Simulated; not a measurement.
## TiClO: the effect of Hubbard term

The system is TiClO.

```
Ti Cl O
1.0
     3.38000    0.00000    0.00000
     0.00000    3.79000    0.00000
     0.00000    0.00000    8.03000
Ti Cl O
2 2 2
Direct
  0.50000 0.00000 0.87800
  0.00000 0.50000 0.12200
  0.00000 0.00000 0.68000
  0.50000 0.50000 0.32000
  0.00000 0.00000 0.06500
  0.50000 0.50000 0.93500
```

Alike in all runs:

* Program: an electronic-structure code
* Task: band structure
* Functional: r2SCAN
* Potentials or basis: built-in PAW
* Cutoff: 500 eV (not typed: the program's choice for these potentials)
* k mesh: 8 × 7 × 4
* Occupations: fermi-dirac, width 0.05 eV
* Spin: no spin polarisation
* Path: [["G", "X", "S", "Y", "G", "Z", "U", "R", "T", "Z"], ["Y", "T"], ["U", "X"], ["S", "R"]]
* Points for each segment of the path: 14
* Hubbard projectors: ortho-atomic (the default)
* Double counting: fll (the default)

```csv
Hubbard term,pressure (GPa),largest force (eV/Å)
none,0.1,1.70
Ti d U = 1 eV,0.9,1.47
Ti d U = 2 eV,2.0,1.45
Ti d U = 3 eV,3.0,1.56
Ti d U = 4 eV,?,?
Ti d U = 5 eV,4.9,1.80
Ti d U = 6 eV,6.0,1.91
Ti d U = 8 eV,8.3,2.16
```

**Question.** What does the run with Hubbard term Ti d U = 4 eV give?

**Answer.** Pressure 3.9 GPa; largest force 1.68 eV/Å.

Worked out: A parabola through the other rows of the pressure, of slope 1.02 GPa per eV there, gives 3.9 GPa, against the run's 3.9. A parabola through the other rows of the largest force, of slope 0.0773 eV/Å per eV there, gives 1.63 eV/Å, against the run's 1.68.

Caveats: the cell's inner coordinates are idealised or old, which leaves forces on the atoms; the PAW data sets come from PBE, with cores solved anew for the run's functional, which leaves a small shift of forces and pressure; U without spin polarisation on a metal has little footing (some runs).

Wall-clock times with 6 atoms in the input: r2SCAN band structure, 46 s; r2SCAN+U band structure (7 runs), 45 to 56 s each. They ran on 2 threads of Arm Neoverse V1. Launch command: `dft run input.yaml --threads 2 --pin off --max-ram 5632MiB --backend cpu --events-out ev --progress --plain --runs-dir out`. This isn't a like-for-like benchmark. The hosts were shared with other jobs. The program was a development build.
